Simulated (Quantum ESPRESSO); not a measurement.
Sn2Pt under changes of volume

One of the cells (22.102 Å³/atom); the others are scaled copies at fixed shape and fractional positions:

```xyz
3
Lattice="0.0000 3.2125 3.2125 3.2125 0.0000 3.2125 3.2125 3.2125 0.0000" Properties=species:S:1:pos:R:3 pbc="T T T"
Pt    0.0000    0.0000    0.0000
Sn    4.8187    4.8187    4.8187
Sn    1.6062    1.6062    1.6062
```

* Program: Quantum ESPRESSO 7.5
* Functional: LDA
* Potentials or basis: GBRV 1.5 LDA
* Cutoff: 925 eV
* Density cutoff: 7401 eV
* k mesh: 7 × 7 × 7
* Occupations: fermi-dirac, width 0.05 eV
* Spin: no spin polarisation

| volume (Å³/atom) | energy over the lowest point (meV/atom) | pressure (GPa) |
| --- | --- | --- |
| 20.776 | ? | ? |
| 21.218 | 8.11 | 3.9 |
| 21.660 | 0.47 | 1.2 |
| 22.102 | 0.00 | -1.3 |
| 22.544 | 5.81 | -3.4 |
| 22.986 | 17.18 | -5.2 |
| 23.428 | 33.44 | -6.9 |

Question: What does the run at 20.776 Å³/atom give?

Answer: Energy over the lowest point 23.74 meV/atom; pressure 6.9 GPa.

Worked out: A Birch-Murnaghan fit of order 3 (a polynomial in V^(-2/3)) to the other rows has its minimum at 21.91 Å³/atom with B0 = V·E''(V) = 119 GPa and B' = 5.3. It gives 23.86 meV/atom at 20.776 Å³/atom, against the run's 23.74, and -dE/dV = 7.3 GPa, against 6.9.

Energies are extrapolated to zero smearing.

Cost: 7 timed runs behind this (LDA single point; inputs of 3 atoms) took 38 to 46 s of wall time each (median 42 s), on 2 MPI ranks of Arm Neoverse V2. Launch command: `OMP_NUM_THREADS=1 mpirun -n 2 pw.x -nk 2 -in pw.in > pw.out`. The hosts were shared, so the times are rough.
